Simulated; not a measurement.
LiO: equation of state with PBEsol

Crystal: LiO.

```
CELL_PARAMETERS angstrom
2.67161 0.00000 0.00000
0.00000 2.67161 0.00000
0.00000 0.00000 2.13188
ATOMIC_POSITIONS crystal
O 0.50000 0.50000 0.50000
Li 0.00000 0.00000 0.00000
```

The cell comes from a database or a generator and needn't be the stable form of this composition.

```json
{"Program": "unnamed code", "Task": "equation of state", "Functional": "PBEsol", "Potentials or basis": "built-in PAW", "Cutoff": "420 eV", "Density cutoff": "1680 eV", "k mesh": "10 × 10 × 12", "Occupations": "fermi-dirac, width 0.05 eV", "Spin": "no spin polarisation"}
```

| Property | Result |
| --- | --- |
| Equilibrium volume | 7.16 Å³/atom (rough: see the caveat) |
| Bulk modulus at fixed shape and positions | 106 GPa (rough) |

Energy against volume, from the lowest point:
```tsv
volume (Å³/atom)	energy (meV/atom)
7.152	0.00
7.304	0.90
7.456	3.67
7.608	8.23
7.760	14.29
7.912	21.75
8.065	30.45
```

All runs of the series together: 8.5 s on 2 threads of Arm Neoverse V1, with other jobs on the host.

Caveat: the minimum lies near or beyond the end of the volumes run; the cell was scaled at fixed shape and fractional positions, which overstates the stiffness of a crystal with free parameters, most of all of layers and chains.
